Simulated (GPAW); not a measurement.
Runs of GPAW 26.7.0 on TaN. Symmetry: Fm-3m, No. 225, cubic system. Conventional cell: a = 4.423 Å, b = 4.423 Å, c = 4.423 Å, α = 90.00°, β = 90.00°, γ = 90.00°. Ta (site symmetry m-3m) has 6 N at 2.21 Å as nearest neighbours. N (site symmetry m-3m) is surrounded by 6 Ta at 2.21 Å. The cell comes from a database or a generator and needn't be the stable form of this composition.

| task | level | potentials or basis | cell | k mesh | optimizer | fmax | max steps | convergence | band path | gap on the mesh (eV) | pressure (GPa) | relaxed volume (Å³/atom) |
| --- | --- | --- | --- | --- | --- | --- | --- | --- | --- | --- | --- | --- |
| relaxation of cell and atoms | PBEsol+D3(BJ)+ATM | PAW data sets generated in the run's folder for this functional, pw | relaxed | 10 × 10 × 10 | BFGS | 0.02 eV/Å | 60 | density=1e-05 forces=0.0001 | - | none | 0.0 | (b) |
| relaxation of cell and atoms | PBEsol+D3(BJ) | PAW data sets generated in the run's folder for this functional, pw | relaxed | 10 × 10 × 10 | BFGS | 0.02 eV/Å | 60 | density=1e-05 forces=0.0001 | - | none | 0.0 | 10.25 |
| band structure | LDA | the program's PAW data sets (release 1.2.1) made for this functional, other valence, pw | as given | 8 × 8 × 8 | - | - | - | - | GXWKGLUWLK,UX | - | -9.0 | - |
| relaxation of cell and atoms | PBEsol+D4 | PAW data sets generated in the run's folder for this functional, pw | relaxed | 10 × 10 × 10 | BFGS | 0.02 eV/Å | 60 | density=1e-05 forces=0.0001 | - | none | 0.0 | 10.37 |
| relaxation of cell and atoms | PBEsol+D3 | PAW data sets generated in the run's folder for this functional, pw | relaxed | 10 × 10 × 10 | BFGS | 0.02 eV/Å | 60 | density=1e-05 forces=0.0001 | - | none | 0.0 | 10.29 |
| relaxation of cell and atoms | PBEsol | PAW data sets generated in the run's folder for this functional, pw | relaxed | 10 × 10 × 10 | BFGS | 0.02 eV/Å | 60 | density=1e-05 forces=0.0001 | - | none | 0.3 | (a) |

Alike in all rows: no spin polarisation; cutoff (eV) 800; smearing fermi-dirac 0.05 eV.

Problem. Estimate the missing entries.

Solution. (a) 10.45; (b) 10.30.

Caveats: the real-space grid changes only in steps as the cell moves (some runs); pairwise dispersion overbinds metals, which lowers pressure and volume (some runs); spin-orbit coupling is left out, which moves the levels of the heavy elements (some runs).

A k mesh can miss the band edges, and the runs leave out spin-orbit coupling on Ta.

A gap of «none» marks a metal or a gap under the smearing width.

The runs don't all hold the same shells in valence.

Runs at the PBE level aren't shown here.

Run times: 6 timed runs behind this (inputs of 2 atoms) took 17 s to 2.3 min of wall time each (median 68 s), on one thread of AMD EPYC 9R45 (Zen 5) or Arm Neoverse V2. Of these: LDA band structure, 17 s; PBEsol cell relaxation, 53 s; PBEsol+D3(BJ) cell relaxation, 68 s; PBEsol+D3 cell relaxation, 68 s; PBEsol+D4 cell relaxation, 2.3 min. Each time covers all that its run computed. The hosts were shared with other jobs.
